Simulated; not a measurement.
## Te2Mo: Cu on a Mo site

These are results of DFT PBE+D3(BJ), scalar-relativistic, plane waves, PAW, not measurements. Settings: 420 eV cutoff, 3×3×2 k-mesh, shifted by half a step, Gaussian smearing of 0.01 eV, collinear spin.

Host crystal, relaxed:

```cif
data_structure
_symmetry_space_group_name_H-M 'P 1'
_symmetry_Int_Tables_number 1
_cell_length_a 3.4970
_cell_length_b 3.4970
_cell_length_c 13.7022
_cell_angle_alpha 90.000
_cell_angle_beta 90.000
_cell_angle_gamma 120.000
_cell_volume 145.11
loop_
_atom_site_label
_atom_site_type_symbol
_atom_site_fract_x
_atom_site_fract_y
_atom_site_fract_z
_atom_site_occupancy
Te1 Te 0.33333 0.66667 0.11737 1
Te2 Te 0.66667 0.33333 0.61742 1
Te3 Te 0.66667 0.33333 0.88263 1
Te4 Te 0.33333 0.66667 0.38258 1
Mo1 Mo 0.33333 0.66667 0.75002 1
Mo2 Mo 0.66667 0.33333 0.24998 1
```

Supercell of 24 atoms, rows in host cell vectors: 2 2 0; 0 -2 0; 0 0 -1. Atoms relax at the host's cell from a start displaced at random by 0.05 Å near the defect, so other minima may exist. The cell is small, so energies carry finite-size errors of tenths of an eV. The host's Kohn–Sham gap is 0.60 eV. Atoms are taken from and returned to the elements' standard states. Charged cells are corrected for image charges with the computed static dielectric tensor (mean 19.4) and aligned with the host's potential at far atoms (alignment terms reach 0.25 eV; the program doubts the alignment in some charges, where it is up to 0.20 eV). No band-filling term is added, and the Fermi level counts from the host's valence band top.

Spin-orbit coupling is left out, which matters for the bands and energies of heavy elements. Starting moments were lost in some runs.

Defect: Cu on a Mo site set at (0.333, 0.667, 0.750) of the host cell. Before relaxation its nearest neighbours are 6 Te at 2.72 Å.

| charge | E_f at the valence band top (eV) | over the neutral state (eV) | moment (μB) | largest move (Å) | atoms near the site |
| --- | --- | --- | --- | --- | --- |
| +1 | 2.70 | -0.09 | 0.22 | 0.42 | 2 Te at 2.69 Å, 4 Te at 2.77 Å, 2 Mo at 3.04 Å |
| 0 | 2.79 | 0.00 | 0.56 | 0.45 | 2 Te at 2.72 Å, 2 Te at 2.77 Å, 2 Te at 2.78 Å, 2 Mo at 3.04 Å |
| -1 | 3.20 | 0.41 | 0.00 | 0.47 | 1 Te at 2.71 Å, 1 Te at 2.72 Å, 2 Te at 2.77 Å, 2 Te at 2.82 Å, 2 Mo at 3.02 Å |

Among the charges computed the stable one is +1 at the valence band top, changing to 0 at 0.09 eV, changing to -1 at 0.41 eV. In charge +1, 0, -1 the cell has partly filled bands: a level of the defect may be part filled, the carrier may sit in the host's bands, or levels may cross between the k points, so transitions that involve it are doubtful. Fractional moments come from partly filled bands of the small cell.

Wall times with 24 atoms in the input, where recorded: PBE+D3(BJ) single point, 3.8 s; PBE+D3(BJ) relaxation (2 runs), 5.6 to 11 min each. They ran on 4 threads of Intel Xeon 6975P-C (Granite Rapids). Launch command: `dft run input.yaml --threads 4 --pin off --max-ram 10240MiB --backend cpu --events-out ev --progress --plain --runs-dir out`. The times give a sense of scale, and aren't a controlled comparison. The machines were shared, so the times are rough. The program was a development build.
